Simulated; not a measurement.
Runs of the program on HfPbO3. Symmetry: Pm-3m, No. 221, cubic system. Conventional cell: a = 4.155 Å, b = 4.155 Å, c = 4.155 Å, α = 90.00°, β = 90.00°, γ = 90.00°. Pb (site symmetry m-3m) has 12 O at 2.94 Å as nearest neighbours. Hf (site symmetry m-3m) has 6 O at 2.08 Å as nearest neighbours. Around O (site symmetry 4/mmm) lie 2 Hf at 2.08 Å. The cell comes from a database or a generator and needn't be the stable form of this composition.

| task | level | cell | cutoff (eV) | basis error allowed | gap on the mesh (eV) | pressure (GPa) |
| --- | --- | --- | --- | --- | --- | --- |
| band structure | r2SCAN | as given | 397 | 0.002 eV/atom | 3.17 | (a) |
| single point | PBEsol | atoms moved at random, drawn with an rms of 0.05 Å | 460 | 0.001 eV/atom | 2.62 | -4.0 |
| band structure | PBEsol | as given | 397 | 0.002 eV/atom | 2.62 | -4.4 |
| band structure | LDA | as given | 397 | 0.002 eV/atom | 2.59 | -8.7 |
| single point | PBEsol | as given | 429 | 0.001 eV/atom | 2.62 | -4.4 |

Alike in all rows: potentials or basis all-electron LAPW, scalar-relativistic; no spin polarisation; k mesh 7 × 7 × 7; smearing fermi-dirac 0.05 eV.

Estimate the missing entries.

(a) -2.9.

Caveats: spin-orbit coupling is left out, which as a rule narrows the gap of such compounds by several tenths of an eV; the mesh misses the band edges, which the band path finds closer together (some runs); an odd mesh through Γ misses points on the zone boundary, where band edges often lie (some runs).

A k mesh can miss the band edges, and the runs leave out spin-orbit coupling on Hf, Pb.

The runs don't all hold the same shells in valence.

Wall-clock times with 5 atoms in the input: LDA band structure, 22 s; PBEsol band structure, 24 s; r2SCAN band structure, 25 s; PBEsol single point (2 runs), 15 s to 4.3 min each. They ran on 4 threads of Arm Neoverse V2. Launch command: `dft run input.yaml --threads 4 --pin off --max-ram 12288MiB --backend cpu --events-out ev --progress --plain --runs-dir out`. The times give a sense of scale, and aren't a controlled comparison. The hosts were shared, so the times are rough. The program was a development build.
